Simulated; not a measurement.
# NaBi: input, output and frames of a trajectory

Level of theory: DFT PBE, scalar-relativistic, plane waves, PAW. Cutoff 420 eV, shifted (0.5, 0.5, 0.5 steps) 2×2×2 k-points, Fermi–Dirac smearing of 0.069 eV. The mesh is coarse. Spin–orbit coupling is left out, which can shift energies with elements as heavy as these. No spin polarisation.

16 atoms, starting at 1.02 times the perfect crystal's volume (space group P4/mmm, the cell as given, not relaxed at this level); Langevin thermostat at 800 K (friction 0.005 fs⁻¹), fixed cell; 18 steps of 6 fs. The run is short and not equilibrated. The time step is on the long side.

The run converged.

Time: 110 s on 4 threads of Arm Neoverse V2 (shared host), peak memory 1.4 GiB.

Command:
```bash
dft run input.yaml --threads 4 --pin off --max-ram 5120MiB --backend cpu --events-out ev --progress --plain --runs-dir out
```

Input:
```yaml
crystal:
  lattice:
    - [0.0, -6.8555105891, 4.8993722655]
    - [-6.8555105891, 0.0, -4.8993722655]
    - [6.8555105891, 0.0, -4.8993722655]
  atoms:
    - { symbol: Na, position: [0.25, 0.0, 0.75] }
    - { symbol: Na, position: [0.75, 0.25, 0.0] }
    - { symbol: Na, position: [0.25, 0.25, 0.5] }
    - { symbol: Na, position: [0.25, 0.75, 0.0] }
    - { symbol: Na, position: [0.75, 0.0, 0.25] }
    - { symbol: Na, position: [0.75, 0.5, 0.75] }
    - { symbol: Na, position: [0.25, 0.5, 0.25] }
    - { symbol: Na, position: [0.75, 0.75, 0.5] }
    - { symbol: Bi, position: [0.5, 0.5, 0.0] }
    - { symbol: Bi, position: [0.0, 0.75, 0.25] }
    - { symbol: Bi, position: [0.5, 0.75, 0.75] }
    - { symbol: Bi, position: [0.5, 0.25, 0.25] }
    - { symbol: Bi, position: [0.0, 0.5, 0.5] }
    - { symbol: Bi, position: [0.0, 0.0, 0.0] }
    - { symbol: Bi, position: [0.5, 0.0, 0.5] }
    - { symbol: Bi, position: [0.0, 0.25, 0.75] }
basis:
  ecutwfc: 420
kpoints:
  mp_grid: { grid: [2, 2, 2], shift: [0.5, 0.5, 0.5] }
hamiltonian:
  xc: pbe
scf:
  occupations: { method: fermi_dirac, width: 0.0689 }
  lower_state_search: "off"
  convergence: { dr2_threshold: 1.0e-07 }
output:
  forces: true
  stress: true
md:
  timestep: 6.0
  n_steps: 18
  ensemble: nvt_langevin
  temperature: 800.0
  initial_velocities: maxwell_boltzmann
  seed: 91927
  friction: 0.005
```

Output (its end):
```
...
md step    18: t =   108.00 fs T =   637.5 K  F+E_penalty+E_count = -111068.04828983 eV  E_kin = 1.318410 eV  P_inst = 1.3370 GPa (7 SCF iters)
SCF converged after 7 iterations
Free energy (F): -111068.048290 eV
Harris-Foulkes:  -111068.048290 eV  (|F-HF|=3.59e-9)
Internal energy: -111067.996786 eV  (E = F + TS)
E sigma→0 (E₀):  -111068.022538 eV
Entropy (-TS):   -0.051504 eV (-3.219 meV/atom)
Fermi energy:    7.532890 eV
--- Per-component energies (eV) ---
  E_band       = -2601.060056
  E_kinetic    = 3390.508264
  E_local      = -22557.195590  (includes V_loc(G=0)·N_el)
  E_nonlocal   = 5392.154234
  E_hartree    = 7668.123472
  E_xc         = -1521.554168
  E_vxc        = -1554.890413  (∫ρ·V_xc dr)
  E_paw        = -87411.909351  (= ΣΔE_a)
  E_vpaw       = -2607.877899  (= ΣTr[D̂ρ^β])
  E_aug_tail   = -0.003742  (compensation charges beyond the density's cutoff)
  E_ewald      = -16028.119904
  E_smearing   = -0.051504  (= −TS)
  E_closure    = 0.000000  (closes the sum)
  Σ components = -111068.048290   (vs F -111068.048290, Δ=0.00e0)
--- Forces (eV/Å), atoms counted from 1 ---
  atom   1  Na    -0.05389442     0.07408165    -0.01790785
  atom   2  Na     0.03851761     0.08442749     0.56176510
  atom   3  Na    -0.09357389     0.52939809    -0.09654132
  atom   4  Na     0.16210124    -0.04786131    -0.41850139
  atom   5  Na    -0.09888871     0.17214649    -0.14063373
  atom   6  Na    -0.07039573    -0.40932552    -0.00705264
  atom   7  Na    -0.06476019    -0.19212010     0.02320179
  atom   8  Na    -0.07491002     0.23334844     0.00324325
  atom   9  Bi    -0.01496444    -0.08408558     0.76874761
  atom  10  Bi     0.00225808    -0.29777071    -0.45324411
  atom  11  Bi     0.23071798    -0.23090684     0.19865372
  atom  12  Bi     0.04038716     0.01843273    -0.12617563
  atom  13  Bi    -0.50684539     0.15601534    -0.29990357
  atom  14  Bi    -0.10248038    -0.30474217    -0.05237098
  atom  15  Bi     0.10775388     0.60962994    -0.12367511
  atom  16  Bi     0.49900963    -0.31065578     0.18040198
  max |Σ_I F_I| component: 3.24e-5 eV/Å
--- Stress (GPa, compression-positive) ---
        0.996416      -0.190067      -0.130694
       -0.190067       1.129890       0.100568
       -0.130694       0.100568       0.967459
  P = ⅓ Tr σ = 1.0313 GPa (10.313 kbar)
--- MD trajectory: 18 steps, t = 0.0 → 108.0 fs ---
  final state: T = 637.5 K   F+E_penalty+E_count = -111068.04828983 eV   E_kin = 1.318410 eV
```

Frames along the run (Å, eV/Å; dE is the potential energy from the first frame):

```xyz
16
Lattice="0.000 -6.856 4.899 -6.856 0.000 -4.899 6.856 0.000 -4.899" Properties=species:S:1:pos:R:3:forces:R:3 pbc="T T T" time_fs=0.00 dE_eV=0.0000 T_K=750
Na    5.142   -1.714   -2.450    0.000    0.000    0.000
Na   -1.714   -5.142    2.450    0.000    0.000    0.000
Na    1.714   -1.714   -2.450    0.000    0.000    0.000
Na   -5.142   -1.714   -2.450    0.000    0.000    0.000
Na    1.714   -5.142    2.450    0.000    0.000    0.000
Na    1.714   -5.142   -2.450    0.000    0.000    0.000
Na   -1.714   -1.714   -2.450    0.000    0.000    0.000
Na   -1.714   -5.142   -2.450    0.000    0.000    0.000
Bi   -3.428   -3.428    0.000    0.000    0.000    0.000
Bi   -3.428    0.000   -4.899    0.000    0.000    0.000
Bi    0.000   -3.428   -4.899    0.000    0.000    0.000
Bi    0.000   -3.428    0.000    0.000    0.000    0.000
Bi    0.000    0.000   -4.899    0.000    0.000    0.000
Bi    0.000    0.000    0.000    0.000    0.000    0.000
Bi    3.428   -3.428    0.000    0.000    0.000    0.000
Bi    3.428    0.000   -4.899    0.000    0.000    0.000
16
Lattice="0.000 -6.856 4.899 -6.856 0.000 -4.899 6.856 0.000 -4.899" Properties=species:S:1:pos:R:3:forces:R:3 pbc="T T T" time_fs=6.00 dE_eV=0.0234 T_K=688
Na    5.123   -1.731   -2.446    0.015    0.025   -0.005
Na   -1.714   -5.126    2.388    0.009   -0.013    0.098
Na    1.733   -1.727   -2.442   -0.021   -0.022   -0.010
Na   -5.199   -1.660   -2.504    0.068   -0.104    0.094
Na    1.728   -5.235    2.460   -0.029    0.147   -0.018
Na    1.728   -5.136   -2.421   -0.029    0.013   -0.034
Na   -1.694   -1.705   -2.490   -0.036   -0.011    0.078
Na   -1.750   -5.154   -2.456    0.060    0.010    0.017
Bi   -3.420   -3.419   -0.014   -0.022    0.022   -0.018
Bi   -3.436    0.004   -4.886    0.000   -0.010   -0.042
Bi   -0.015   -3.431   -4.891    0.029   -0.022   -0.061
Bi   -0.003   -3.430   -0.001   -0.033   -0.002   -0.026
Bi    0.006   -0.010   -4.891    0.035    0.021   -0.045
Bi    0.019    0.015   -0.007   -0.072   -0.010    0.009
Bi    3.428   -3.427    0.004    0.025   -0.019    0.015
Bi    3.425   -0.005   -4.900    0.001   -0.023   -0.053
16
Lattice="0.000 -6.856 4.899 -6.856 0.000 -4.899 6.856 0.000 -4.899" Properties=species:S:1:pos:R:3:forces:R:3 pbc="T T T" time_fs=18.00 dE_eV=0.1852 T_K=684
Na    5.118   -1.762   -2.441    0.011    0.070   -0.009
Na   -1.730   -5.084    2.260    0.041   -0.061    0.300
Na    1.794   -1.762   -2.410   -0.095   -0.041   -0.061
Na   -5.294   -1.560   -2.613    0.194   -0.263    0.303
Na    1.744   -5.392    2.481   -0.076    0.379   -0.064
Na    1.759   -5.098   -2.378   -0.093   -0.006   -0.095
Na   -1.676   -1.684   -2.562   -0.070   -0.035    0.221
Na   -1.811   -5.192   -2.461    0.166    0.053    0.033
Bi   -3.407   -3.399   -0.054   -0.063    0.054   -0.025
Bi   -3.453    0.013   -4.870    0.025   -0.018   -0.105
Bi   -0.047   -3.430   -4.882    0.073   -0.062   -0.139
Bi   -0.012   -3.432    0.004   -0.083    0.014   -0.125
Bi    0.029   -0.026   -4.870    0.087    0.041   -0.148
Bi    0.052    0.044   -0.020   -0.232   -0.005   -0.006
Bi    3.423   -3.432    0.008    0.100   -0.042    0.062
Bi    3.415   -0.002   -4.900    0.013   -0.078   -0.141
16
Lattice="0.000 -6.856 4.899 -6.856 0.000 -4.899 6.856 0.000 -4.899" Properties=species:S:1:pos:R:3:forces:R:3 pbc="T T T" time_fs=24.00 dE_eV=0.3088 T_K=588
Na    5.121   -1.775   -2.444   -0.001    0.088   -0.003
Na   -1.729   -5.065    2.199    0.032   -0.088    0.396
Na    1.822   -1.780   -2.388   -0.133   -0.041   -0.099
Na   -5.334   -1.518   -2.669    0.252   -0.333    0.428
Na    1.749   -5.457    2.489   -0.089    0.473   -0.088
Na    1.768   -5.074   -2.355   -0.111   -0.032   -0.136
Na   -1.680   -1.675   -2.595   -0.074   -0.045    0.286
Na   -1.831   -5.213   -2.464    0.198    0.076    0.041
Bi   -3.404   -3.387   -0.077   -0.086    0.058   -0.018
Bi   -3.466    0.019   -4.865    0.061   -0.015   -0.128
Bi   -0.064   -3.428   -4.880    0.100   -0.083   -0.164
Bi   -0.018   -3.437    0.005   -0.097    0.035   -0.179
Bi    0.041   -0.033   -4.858    0.104    0.041   -0.208
Bi    0.066    0.058   -0.021   -0.321    0.018   -0.045
Bi    3.416   -3.436    0.008    0.143   -0.043    0.087
Bi    3.407    0.000   -4.902    0.021   -0.108   -0.170
16
Lattice="0.000 -6.856 4.899 -6.856 0.000 -4.899 6.856 0.000 -4.899" Properties=species:S:1:pos:R:3:forces:R:3 pbc="T T T" time_fs=36.00 dE_eV=0.5716 T_K=475
Na    5.114   -1.796   -2.454   -0.011    0.107    0.007
Na   -1.724   -5.033    2.067   -0.013   -0.135    0.599
Na    1.855   -1.815   -2.346   -0.176   -0.022   -0.180
Na   -5.394   -1.463   -2.724    0.341   -0.442    0.589
Na    1.742   -5.555    2.499   -0.070    0.612   -0.133
Na    1.771   -5.032   -2.317   -0.121   -0.090   -0.224
Na   -1.669   -1.651   -2.663   -0.116   -0.078    0.416
Na   -1.839   -5.264   -2.467    0.204    0.131    0.049
Bi   -3.399   -3.355   -0.126   -0.136    0.040   -0.008
Bi   -3.493    0.027   -4.855    0.117   -0.015   -0.180
Bi   -0.097   -3.423   -4.878    0.156   -0.132   -0.221
Bi   -0.028   -3.444   -0.001   -0.081    0.115   -0.263
Bi    0.063   -0.046   -4.838    0.134    0.040   -0.334
Bi    0.092    0.074   -0.024   -0.484    0.059   -0.090
Bi    3.406   -3.445    0.005    0.208   -0.036    0.152
Bi    3.390    0.009   -4.916    0.048   -0.152   -0.180
16
Lattice="0.000 -6.856 4.899 -6.856 0.000 -4.899 6.856 0.000 -4.899" Properties=species:S:1:pos:R:3:forces:R:3 pbc="T T T" time_fs=42.00 dE_eV=0.6836 T_K=464
Na    5.101   -1.801   -2.464    0.000    0.105    0.019
Na   -1.729   -5.020    2.004   -0.028   -0.151    0.692
Na    1.866   -1.833   -2.339   -0.192   -0.006   -0.196
Na   -5.414   -1.456   -2.718    0.357   -0.455    0.586
Na    1.728   -5.592    2.501   -0.040    0.664   -0.149
Na    1.772   -5.016   -2.295   -0.129   -0.126   -0.276
Na   -1.671   -1.644   -2.697   -0.131   -0.092    0.477
Na   -1.838   -5.291   -2.458    0.199    0.159    0.037
Bi   -3.397   -3.339   -0.151   -0.167    0.020   -0.008
Bi   -3.506    0.035   -4.850    0.112   -0.037   -0.203
Bi   -0.109   -3.422   -4.883    0.175   -0.154   -0.237
Bi   -0.031   -3.442   -0.008   -0.058    0.163   -0.283
Bi    0.075   -0.054   -4.827    0.132    0.043   -0.399
Bi    0.102    0.082   -0.026   -0.525    0.040   -0.068
Bi    3.403   -3.453    0.005    0.227   -0.012    0.175
Bi    3.383    0.013   -4.922    0.066   -0.161   -0.169
16
Lattice="0.000 -6.856 4.899 -6.856 0.000 -4.899 6.856 0.000 -4.899" Properties=species:S:1:pos:R:3:forces:R:3 pbc="T T T" time_fs=48.00 dE_eV=0.7694 T_K=406
Na    5.085   -1.803   -2.473    0.020    0.104    0.026
Na   -1.726   -5.014    1.950   -0.049   -0.151    0.766
Na    1.878   -1.853   -2.339   -0.211    0.017   -0.200
Na   -5.424   -1.457   -2.693    0.349   -0.442    0.534
Na    1.709   -5.624    2.498    0.000    0.704   -0.140
Na    1.780   -5.002   -2.273   -0.144   -0.163   -0.330
Na   -1.674   -1.635   -2.722   -0.136   -0.105    0.518
Na   -1.836   -5.307   -2.447    0.194    0.171    0.023
Bi   -3.391   -3.324   -0.177   -0.193   -0.006    0.008
Bi   -3.517    0.042   -4.845    0.091   -0.059   -0.223
Bi   -0.120   -3.418   -4.890    0.192   -0.175   -0.238
Bi   -0.032   -3.435   -0.017   -0.034    0.210   -0.289
Bi    0.088   -0.060   -4.814    0.113    0.036   -0.470
Bi    0.107    0.090   -0.024   -0.527    0.002   -0.023
Bi    3.402   -3.462    0.008    0.240    0.021    0.189
Bi    3.376    0.017   -4.927    0.095   -0.165   -0.150
16
Lattice="0.000 -6.856 4.899 -6.856 0.000 -4.899 6.856 0.000 -4.899" Properties=species:S:1:pos:R:3:forces:R:3 pbc="T T T" time_fs=60.00 dE_eV=0.8779 T_K=464
Na    5.053   -1.810   -2.484    0.056    0.113    0.028
Na   -1.713   -5.005    1.865   -0.093   -0.134    0.869
Na    1.904   -1.912   -2.370   -0.241    0.122   -0.167
Na   -5.439   -1.468   -2.600    0.323   -0.376    0.324
Na    1.673   -5.658    2.497    0.083    0.732   -0.110
Na    1.795   -4.961   -2.266   -0.166   -0.264   -0.383
Na   -1.671   -1.602   -2.743   -0.152   -0.148    0.546
Na   -1.813   -5.316   -2.416    0.172    0.164   -0.025
Bi   -3.379   -3.313   -0.230   -0.233   -0.026    0.062
Bi   -3.535    0.063   -4.839    0.016   -0.133   -0.241
Bi   -0.142   -3.408   -4.912    0.216   -0.195   -0.201
Bi   -0.027   -3.411   -0.031    0.021    0.296   -0.287
Bi    0.114   -0.063   -4.788    0.056    0.013   -0.593
Bi    0.110    0.102   -0.016   -0.468   -0.110    0.087
Bi    3.397   -3.487    0.023    0.246    0.122    0.189
Bi    3.359    0.032   -4.935    0.160   -0.177   -0.096
16
Lattice="0.000 -6.856 4.899 -6.856 0.000 -4.899 6.856 0.000 -4.899" Properties=species:S:1:pos:R:3:forces:R:3 pbc="T T T" time_fs=66.00 dE_eV=0.9127 T_K=477
Na    5.041   -1.815   -2.482    0.069    0.121    0.019
Na   -1.702   -4.999    1.836   -0.109   -0.125    0.901
Na    1.916   -1.939   -2.385   -0.249    0.182   -0.148
Na   -5.438   -1.481   -2.551    0.305   -0.338    0.209
Na    1.674   -5.657    2.501    0.094    0.718   -0.097
Na    1.802   -4.942   -2.273   -0.173   -0.311   -0.391
Na   -1.656   -1.584   -2.744   -0.173   -0.170    0.547
Na   -1.789   -5.326   -2.406    0.155    0.165   -0.035
Bi   -3.376   -3.311   -0.255   -0.231   -0.034    0.098
Bi   -3.540    0.076   -4.832   -0.015   -0.172   -0.248
Bi   -0.153   -3.403   -4.925    0.235   -0.203   -0.170
Bi   -0.024   -3.397   -0.037    0.048    0.328   -0.286
Bi    0.126   -0.062   -4.777    0.027    0.012   -0.628
Bi    0.110    0.107   -0.010   -0.420   -0.163    0.119
Bi    3.396   -3.504    0.035    0.238    0.186    0.177
Bi    3.349    0.041   -4.939    0.201   -0.196   -0.067
16
Lattice="0.000 -6.856 4.899 -6.856 0.000 -4.899 6.856 0.000 -4.899" Properties=species:S:1:pos:R:3:forces:R:3 pbc="T T T" time_fs=72.00 dE_eV=0.9183 T_K=614
Na    5.030   -1.819   -2.475    0.072    0.130    0.003
Na   -1.690   -4.995    1.826   -0.120   -0.109    0.894
Na    1.922   -1.965   -2.391   -0.251    0.261   -0.140
Na   -5.439   -1.491   -2.504    0.290   -0.303    0.102
Na    1.689   -5.634    2.503    0.076    0.668   -0.076
Na    1.805   -4.917   -2.281   -0.177   -0.368   -0.395
Na   -1.640   -1.569   -2.723   -0.183   -0.183    0.510
Na   -1.760   -5.336   -2.408    0.134    0.165   -0.022
Bi   -3.375   -3.313   -0.283   -0.211   -0.052    0.167
Bi   -3.545    0.090   -4.822   -0.032   -0.195   -0.261
Bi   -0.165   -3.397   -4.937    0.255   -0.207   -0.128
Bi   -0.021   -3.382   -0.040    0.054    0.336   -0.270
Bi    0.137   -0.064   -4.766   -0.017    0.025   -0.625
Bi    0.107    0.114   -0.002   -0.355   -0.204    0.112
Bi    3.395   -3.524    0.048    0.225    0.263    0.161
Bi    3.338    0.050   -4.948    0.240   -0.227   -0.031
16
Lattice="0.000 -6.856 4.899 -6.856 0.000 -4.899 6.856 0.000 -4.899" Properties=species:S:1:pos:R:3:forces:R:3 pbc="T T T" time_fs=84.00 dE_eV=0.8865 T_K=669
Na    5.007   -1.815   -2.462    0.071    0.136   -0.030
Na   -1.683   -4.990    1.867   -0.089   -0.056    0.764
Na    1.922   -2.012   -2.399   -0.247    0.435   -0.134
Na   -5.449   -1.525   -2.400    0.262   -0.220   -0.136
Na    1.719   -5.553    2.518    0.024    0.522   -0.071
Na    1.809   -4.860   -2.324   -0.188   -0.490   -0.363
Na   -1.633   -1.524   -2.629   -0.140   -0.204    0.330
Na   -1.704   -5.362   -2.406    0.092    0.181    0.009
Bi   -3.376   -3.320   -0.342   -0.140   -0.108    0.374
Bi   -3.553    0.114   -4.799   -0.039   -0.215   -0.288
Bi   -0.188   -3.385   -4.958    0.268   -0.196   -0.002
Bi   -0.015   -3.351   -0.040    0.019    0.269   -0.197
Bi    0.158   -0.067   -4.746   -0.171    0.075   -0.517
Bi    0.098    0.131    0.022   -0.224   -0.275    0.086
Bi    3.393   -3.568    0.072    0.196    0.427    0.114
Bi    3.316    0.067   -4.967    0.305   -0.281    0.060
16
Lattice="0.000 -6.856 4.899 -6.856 0.000 -4.899 6.856 0.000 -4.899" Properties=species:S:1:pos:R:3:forces:R:3 pbc="T T T" time_fs=90.00 dE_eV=0.8847 T_K=652
Na    5.007   -1.807   -2.464    0.052    0.127   -0.039
Na   -1.690   -4.995    1.889   -0.062   -0.018    0.707
Na    1.911   -2.027   -2.390   -0.221    0.514   -0.140
Na   -5.446   -1.544   -2.346    0.244   -0.177   -0.260
Na    1.727   -5.503    2.523    0.004    0.442   -0.063
Na    1.795   -4.833   -2.367   -0.168   -0.531   -0.306
Na   -1.628   -1.509   -2.578   -0.114   -0.199    0.231
Na   -1.667   -5.374   -2.393    0.053    0.189    0.010
Bi   -3.376   -3.326   -0.372   -0.108   -0.129    0.488
Bi   -3.557    0.126   -4.789   -0.049   -0.228   -0.319
Bi   -0.198   -3.378   -4.969    0.264   -0.195    0.058
Bi   -0.013   -3.338   -0.036    0.008    0.219   -0.156
Bi    0.170   -0.065   -4.736   -0.263    0.093   -0.452
Bi    0.090    0.141    0.034   -0.163   -0.302    0.071
Bi    3.391   -3.589    0.081    0.180    0.489    0.072
Bi    3.305    0.075   -4.976    0.343   -0.294    0.098
16
Lattice="0.000 -6.856 4.899 -6.856 0.000 -4.899 6.856 0.000 -4.899" Properties=species:S:1:pos:R:3:forces:R:3 pbc="T T T" time_fs=102.00 dE_eV=0.8836 T_K=606
Na    5.024   -1.783   -2.484   -0.011    0.097   -0.030
Na   -1.710   -5.014    1.936   -0.001    0.062    0.615
Na    1.875   -2.023   -2.375   -0.144    0.564   -0.125
Na   -5.420   -1.589   -2.288    0.193   -0.092   -0.387
Na    1.739   -5.394    2.553   -0.052    0.270   -0.116
Na    1.758   -4.812   -2.489   -0.100   -0.487   -0.113
Na   -1.623   -1.475   -2.494   -0.074   -0.200    0.079
Na   -1.587   -5.394   -2.358   -0.040    0.210    0.005
Bi   -3.368   -3.351   -0.418   -0.052   -0.110    0.680
Bi   -3.569    0.146   -4.767   -0.020   -0.269   -0.406
Bi   -0.216   -3.358   -4.987    0.243   -0.211    0.151
Bi   -0.014   -3.310   -0.023    0.023    0.091   -0.125
Bi    0.190   -0.062   -4.720   -0.413    0.127   -0.348
Bi    0.077    0.150    0.059   -0.114   -0.316    0.007
Bi    3.386   -3.622    0.095    0.132    0.566   -0.052
Bi    3.281    0.087   -4.991    0.430   -0.302    0.164
16
Lattice="0.000 -6.856 4.899 -6.856 0.000 -4.899 6.856 0.000 -4.899" Properties=species:S:1:pos:R:3:forces:R:3 pbc="T T T" time_fs=108.00 dE_eV=0.8890 T_K=638
Na    5.042   -1.766   -2.499   -0.054    0.074   -0.018
Na   -1.725   -5.018    1.971    0.039    0.084    0.562
Na    1.851   -2.003   -2.375   -0.094    0.529   -0.097
Na   -5.396   -1.612   -2.274    0.162   -0.048   -0.419
Na    1.747   -5.333    2.566   -0.099    0.172   -0.141
Na    1.739   -4.815   -2.550   -0.070   -0.409   -0.007
Na   -1.616   -1.468   -2.461   -0.065   -0.192    0.023
Na   -1.555   -5.411   -2.339   -0.075    0.233    0.003
Bi   -3.364   -3.365   -0.437   -0.015   -0.084    0.769
Bi   -3.571    0.161   -4.755    0.002   -0.298   -0.453
Bi   -0.223   -3.346   -5.001    0.231   -0.231    0.199
Bi   -0.015   -3.295   -0.013    0.040    0.018   -0.126
Bi    0.201   -0.064   -4.713   -0.507    0.156   -0.300
Bi    0.074    0.150    0.075   -0.102   -0.305   -0.052
Bi    3.383   -3.636    0.102    0.108    0.610   -0.124
Bi    3.267    0.093   -4.993    0.499   -0.311    0.180
```